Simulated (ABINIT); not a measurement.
The system is CrSe2.

```
Se Cr
1.0
     3.52807    0.00000    0.00000
    -1.76403    3.05539    0.00000
     0.00000    0.00000    5.77303
Se Cr
2 1
Direct
  0.33333 0.66667 0.24715
  0.66667 0.33333 0.75285
  0.00000 0.00000 0.00000
```

The cell comes from a database or a generator and needn't be the stable form of this composition.

Program: ABINIT 10.8.3 (patched build). Alike in all runs: task single point; spin collinear, ferromagnetic start; cell as given; cutoff (eV) 626; smearing fermi-dirac 0.05 eV; the mesh is coarse, so values aren't converged.

Q: Order these runs on this cell by their pressure, lowest first.
A. level PBE; potentials or basis JTH PAW PBE v2.0; k mesh 4 × 4 × 2
B. level LDA; potentials or basis JTH PAW LDA v2.0; k mesh 5 × 5 × 3
C. level PBEsol; potentials or basis JTH PAW PBE v2.0; k mesh 5 × 5 × 3

A: B (-5.9 GPa), C (-3.3 GPa), A (0.8 GPa).

Caveats: all runs use coarse meshes; a cell with one magnetic atom can't hold antiferromagnetic order, which such compounds often take; this functional lacks dispersion, which binds the layers, so the pressure and a relaxed spacing across them are unreliable (some runs); the PAW data sets were made with another functional, which shifts forces and pressure a little (some runs).

Wall-clock times with 3 atoms in the input: PBE single point, 54 s; LDA single point, 62 s; PBEsol single point, 1.9 min. They ran on one thread of Arm Neoverse V1. Launch command: `abinit run.abi > log 2>&1`. The times give a sense of scale, and aren't a controlled comparison. The hosts were shared, so the times are rough.
